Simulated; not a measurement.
## Response of Mg2Si to small distortions

```
Mg Si
1.0
     0.00000    3.19500    3.19500
     3.19500    0.00000    3.19500
     3.19500    3.19500    0.00000
Mg Si
2 1
Cartesian
  1.5975 1.5975 1.5975
  4.7925 4.7925 4.7925
  0.0000 0.0000 0.0000
```

Atoms are numbered in the order listed.

Conventional cell: a = 6.390 Å, b = 6.390 Å, c = 6.390 Å, α = 90.00°, β = 90.00°, γ = 90.00°. Mg (atom 1) has 4 Si at 2.77 Å as nearest neighbours. Around Si (atom 3) lie 8 Mg at 2.77 Å.

The cell is COD entry 9009039, as deposited and not checked against the literature; nothing was relaxed. It differs from other determinations.

Computed with an electronic-structure code, DFT, PBE, all-electron PAW with datasets made for the crystal, scalar-relativistic.

The runs use a Γ-centred 9×9×9 k mesh, Fermi–Dirac smearing of 0.05 eV, cutoff 140 eV (chosen by the program for this cell), no spin polarisation.

The unchanged cell is at -0.66 GPa.

Semilocal functionals give too small gaps.

x, y and z are the Cartesian axes of the cell as listed; fractional coordinates follow a strain, and an engineering shear is twice the off-diagonal strain component.

Vzz stands for the principal value of largest size of the field-gradient tensor, whatever its axis.

Problem. With this change (equal xy, yz and zx engineering shear strains of -3 %), what becomes of the energy and stress and forces and field gradients?

Solution. Energy change +9 meV/atom; stress change (xx, yy, zz, yz, xz, xy) 0.18, 0.18, 0.18, 1.43, 1.43, 1.43 GPa, compression positive; change of the force on Mg1 (0.063, 0.063, 0.063) eV/Å; Vzz in 10²¹ V/m²: Mg1 0 → -0.35 (η = 0.00), Si3 0 → -1.19 (η = 0.00).

Problem. With this change (equal xy, yz and zx engineering shear strains of -1 %), what becomes of the energy and stress and forces and field gradients?

Solution. Energy change under 1 meV/atom; stress change (xx, yy, zz, yz, xz, xy) 0.02, 0.02, 0.02, 0.46, 0.46, 0.46 GPa, compression positive; change of the force on Mg1 (0.016, 0.016, 0.016) eV/Å; Vzz in 10²¹ V/m²: Mg1 0 → -0.11 (η = 0.00), Si3 0 → -0.40 (η = 0.00).

With equal xy, yz and zx engineering shear strains of +2 %: energy change +4 meV/atom; stress change (xx, yy, zz, yz, xz, xy) 0.07, 0.07, 0.07, -0.85, -0.85, -0.85 GPa, compression positive; change of the force on Mg2 (0.021, 0.021, 0.021) eV/Å; Vzz in 10²¹ V/m²: Mg1 0 → 0.22 (η = 0.00), Si3 0 → 0.80 (η = 0.00).

With equal xy, yz and zx engineering shear strains of -2 %: energy change +4 meV/atom; stress change (xx, yy, zz, yz, xz, xy) 0.08, 0.08, 0.08, 0.93, 0.93, 0.93 GPa, compression positive; change of the force on Mg1 (0.037, 0.037, 0.037) eV/Å; Vzz in 10²¹ V/m²: Mg1 0 → -0.23 (η = 0.00), Si3 0 → -0.80 (η = 0.00).

Problem. With this change (equal xy, yz and zx engineering shear strains of +1 %), what becomes of the energy and stress and forces and field gradients?

Solution. Energy change under 1 meV/atom; stress change (xx, yy, zz, yz, xz, xy) 0.02, 0.02, 0.02, -0.44, -0.44, -0.44 GPa, compression positive; change of the force on Mg2 (0.012, 0.012, 0.012) eV/Å; Vzz in 10²¹ V/m²: Mg1 0 → 0.11 (η = 0.00), Si3 0 → 0.40 (η = 0.00).

Problem. With this change (equal xy, yz and zx engineering shear strains of +3 %), what becomes of the energy and stress and forces and field gradients?

Solution. Energy change +8 meV/atom; stress change (xx, yy, zz, yz, xz, xy) 0.16, 0.16, 0.16, -1.25, -1.25, -1.25 GPa, compression positive; change of the force on Mg2 (0.027, 0.027, 0.027) eV/Å; Vzz in 10²¹ V/m²: Mg1 0 → 0.33 (η = 0.00), Si3 0 → 1.18 (η = 0.00).

Timing: 7 timed runs behind this (inputs of 3 atoms) took 2.9 to 6.3 s of wall time each (median 5 s), on one thread of various Arm Neoverse and Intel Xeon processors. Launch command: `dft run input.yaml --threads 1 --pin off --max-ram 4096MiB --backend cpu --events-out ev --progress --plain --runs-dir out`. The hosts were shared, and the program was a development build.
